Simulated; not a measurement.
Two inputs for Li₂CO₃

Cell: an entry of the Crystallography Open Database (COD).

Space group C2/c (No. 15); a = 8.3526, b = 4.9735, c = 6.1894 Å, β = 114.68°.

```csv
site,Wyckoff,site symmetry,x,y,z
Li,8f,1,0.6955,0.9443,0.8312
C,4e,2,0.5000,0.5676,0.2500
O7,4e,2,0.5000,0.8231,0.2500
O9,8f,1,0.1468,0.9366,0.3136
```

One atom of each set is listed; the run and its k-mesh use a cell of 12 atoms with edges of 4.86, 4.86, 6.19 Å.

Reference run. All values are calculated (DFT, PBE, plane waves and PAW, scalar-relativistic, 420 eV cutoff, Γ-centred 6×6×4 k-points, Fermi–Dirac smearing 0.02 eV), not measured.

**Question.** The input is changed as follows: `scf.initial_density.chi_scale`: not typed → 0.1. What happens to V_zz (10²¹ V/m²) and η?

**Answer.** 

```tsv
site	V_zz reference	η reference	V_zz changed	η changed
Li	0.097	0.69	0.097	0.69
C	2.65	0.15	2.65	0.15
O7	-11.87	0.95	-11.87	0.95
O9	12.36	0.89	12.36	0.89
```

All printed values agree. Mixing, solver and start steer the path to self-consistency, not the state that is reached here. SCF iterations: 7 and 9.

On the reference run: At this cell the principal stresses reach 5 GPa in size with PBE, which can matter for small gradients. The largest force is 0.6 eV/Å, so the atoms aren't at the calculated equilibrium and relaxing them would move these values. With these PAW files V_zz is typically within 2 to 3 % of all-electron values, but misses above 10 % occur on Li.

Of two timed runs behind this (inputs of 12 atoms), the shorter took 18 s of wall time and the longer 20 s, on one thread of Arm Neoverse V1. Launch command: `dft run input.yaml --threads 1 --pin off --max-ram 2560MiB --backend cpu --events-out ev --progress --plain --runs-dir out`. The hosts were shared, and the program was a development build.
